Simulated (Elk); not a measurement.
## Compton profiles of TlI (Pm-3m)

```
CELL_PARAMETERS angstrom
4.19800 0.00000 0.00000
0.00000 4.19800 0.00000
0.00000 0.00000 4.19800
ATOMIC_POSITIONS crystal
Tl 0.00000 0.00000 0.00000
I 0.50000 0.50000 0.50000
```

Unless marked otherwise, the numbers come from LDA, all-electron APW+lo in Elk 11.2.3 with local patches, scalar-relativistic. k mesh 6×6×6, Fermi-Dirac smearing of 0.027 eV, RKmax 7.5. Cell and positions are as listed in the database, not relaxed.

The momentum density of the 36 electrons in bands (cores left out) is summed up to 8 bohr⁻¹ and integrated over planes: J(p) = ∬ ρ(p) d²p⊥, in electrons a cell per bohr⁻¹, impulse approximation, no correlation correction.

**Question.** What are the directional profiles (Cartesian directions)?

**Answer.** 

```
p (bohr⁻¹)  J[100]  J[110]  J[111]
      0.00  12.728  12.455  12.685
      0.25  11.962  11.988  11.752
      0.50   9.896  10.136  10.299
      0.75   7.680   7.534   7.451
      1.00   5.828   5.829   5.813
      1.25   4.977   4.989   5.024
      1.50   4.296   4.290   4.281
      1.75   3.618   3.619   3.590
      2.00   2.977   2.973   2.968
      2.25   2.379   2.380   2.398
      2.50   1.856   1.862   1.881
      2.75   1.435   1.435   1.417
      3.00   1.102   1.099   1.096
      3.25   0.835   0.835   0.842
      3.50   0.630   0.632   0.631
      3.75   0.482   0.480   0.478
      4.00   0.371   0.370   0.371
```

**Question.** How many electrons have |p| along the first direction under 4 bohr⁻¹, and how large is the anisotropy?

**Answer.** Twice the area under J[100] is 33.25 (the cutoff trims the planes, and the coarse grid in p adds an error of a per cent or so) of 36; the rest lies at higher momentum, in the tails that orthogonality to the cores and any tightly bound shells give, or beyond the cutoff. Against J[100], the largest difference is J[111] − J[100] near p = 0.50, 0.403, or 3.2 % of J(0).

**Question.** What does TB-mBJ change at p = 0?

**Answer.** J[100](0) goes from 12.728 to 12.611.

Caveats: no spin-orbit coupling on heavy atoms; this read-out of Elk was held against a second program or published values on a few crystals only; momentum cutoff trims the tails of tight shells.

Of two timed runs behind this (inputs of 2 atoms), the shorter took 72 s of wall time and the longer 97 s, on one thread of Arm Neoverse V2. Launch command: `OMP_NUM_THREADS=1 elk`. The hosts were shared with other jobs.
